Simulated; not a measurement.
# TiRu: strain energy, fitted

TiRu, Pm-3m, a = 3.066 Å. The structure is a COD entry; whether it is the stable form wasn't checked. The program: r2SCAN, PAW, 500 eV, Γ-centred 14×14×14 mesh on 2 atoms, Gaussian smearing 0.10 eV; no spin polarisation. Series: strain along c alone, the other axes held, atoms fixed by symmetry; x is the strain in per cent. y is the free energy over the unstrained cell, V0 = 14.413 Å³/atom.

```tsv
x (%)	y (meV/atom)
-3.0	?
-2.0	8.52
-1.0	2.08
0.0	0.00
1.0	1.99
2.0	7.77
3.0	17.11
```

Question: Fit y = c2 x² + c3 x³ to the other rows, turn c2 into a modulus, and predict the missing energy.

Answer: Least squares on the rows shown. y = 2.0376 x² − 0.045708 x³. In eV per unit strain² c2 is 20.38; this is C33 with relaxed ions (E = ½ C33 V0 ε²): 2 × 20.38 × 160.2 / (14.413) = 453 GPa. At x = -3.0 the fit asked for gives 19.57 meV/atom. The run gave 19.63 meV/atom, so the fit is 0.06 meV/atom too low, a small miss on the scale of the series.

Run times: 6 of the runs behind this (r2SCAN single point; inputs of 2 atoms) took 6 to 9.9 s of wall time each (median 7.3 s), on one thread (processor not recorded). The program was a development build.
